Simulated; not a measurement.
La2MgNi9 with hamiltonian.hubbard, scf.max_iter changed

Computed with a plane-wave PAW code (scalar-relativistic, PAW set soft_2): PBE, collinear spin, 420 eV cutoff, k-mesh 9×9×9. These are the settings of the reference run.

Cell:

```xyz
12
Lattice="2.5081 1.4480 8.1024 -2.5081 1.4480 8.1024 0.0000 -2.8961 8.1024" Properties=species:S:1:pos:R:3 pbc="T T T"
La    0.0000    0.0000    0.1024
La    0.0000    0.0000   20.8516
Mg    0.0000    0.0000    3.3624
Ni    0.0000    0.0000   16.2080
Ni    0.0000    0.0000    8.0798
Ni   -1.2600    0.7274   14.1966
Ni    1.2600    0.7274   14.1966
Ni    0.0000   -1.4549   14.1966
Ni    1.2504   -0.7219   10.1238
Ni   -1.2504   -0.7219   10.1238
Ni    0.0000    1.4439   10.1238
Ni    0.0000    0.0000   12.1242
```

The reference run of this cell is solved again as a single point with these keys changed:

| key | reference run | changed run |
| --- | --- | --- |
| hamiltonian.hubbard | not typed | {sites: [{species: La, l: f, u_eff: 40.0}]} |
| scf.max_iter | not typed | 75 |

Problem. How does the changed run end?

Solution. 

```
               quantity  reference run  changed run
         pressure (GPa)            0.0          4.8
   largest force (eV/Å)           0.00         0.33
   gap on the mesh (eV)           0.00         0.00
moment of the cell (μB)           1.70         1.70
```

The Hamiltonian isn't the same, so energies aren't compared. It took 33 iterations. The change was made on purpose as a fault (an enormous or negative U); the changed values aren't properties of La2MgNi9.

Caveats: a single point, atoms not relaxed again; a change of U can also leave the f or d shell in another state.

Of two timed runs behind this (inputs of 12 atoms), the shorter needed 3.7 min of wall time and the longer 19 min, on 8 threads of Arm Neoverse V1. Of these: PBE cell relaxation, 19 min. Launch command: `dft run input.yaml --threads 8 --pin off --max-ram 14336MiB --backend cpu --events-out ev --progress --plain --runs-dir out`. The hosts were shared with other jobs. The program was a development build.
